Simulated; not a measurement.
# VO: do energies and stresses tell the same story?

These are results of DFT r2SCAN, scalar-relativistic, plane waves, PAW, not measurements.

Plane waves to 500 eV, a k mesh through Γ of 16×16×16 on the computed 2-atom cell and Gaussian smearing (0.10 eV); collinear spin from starting moments 2.48 0.12 μB.

Relaxed cell: Fm-3m, a = 4.362 Å, b = 4.362 Å, c = 4.362 Å, α = 90.00°, β = 90.00°, γ = 90.00°, 2 atoms in the primitive cell. Whether it is the stable form of this composition wasn't checked.

Energies at zero smearing and pressures from the stress tensor, at volumes with shape and atoms relaxed:
```tsv
V (Å³/atom)	E − E(first) (meV/atom)	P (GPa)
9.753	0.00	10.87
10.064	-15.34	4.85
10.375	-20.26	0.00
10.686	-16.19	-4.62
10.998	-3.64	-8.59
```

Problem. Check P = −dE/dV between neighbouring volumes, and get the bulk modulus from the pressures alone.

Solution. With 1 eV/Å³ = 160.2 GPa:
```csv
middle V (Å³/atom),−ΔE/ΔV (GPa),mean P (GPa)
9.908,7.897,7.863
10.219,2.533,2.426
10.531,-2.093,-2.312
10.842,-6.462,-6.609
```

The two differ by 0.22 GPa at most. The mean of two end pressures misses the average over a step by about ΔV² P″/12, up to 0.17 GPa here; with that taken off 0.26 GPa remains. The stress is the derivative of the free energy, not of the energy at zero smearing, and with free energies 0.08 GPa remains. Around V = 10.375 Å³/atom, the two neighbours give B = −V ΔP/ΔV = 10.375 × 9.48 / 0.623 = 157.9 GPa, against B0 = 157.8 GPa from the Birch–Murnaghan fit of the energies.

The state reached may not be the lowest one. The cell holds one magnetic atom, so it can only be ferromagnetic; an antiferromagnetic order may lie lower.

Only this magnetic start was tried.

Timing: 6 of the runs behind this (inputs of 2 atoms) took 9.2 to 27 s of wall time each (median 10 s), on one thread (processor not recorded). For example: r2SCAN single point (4 runs), 9.2 to 10 s each; r2SCAN cell relaxation, 27 s. This isn't a like-for-like benchmark. The program was a development build.
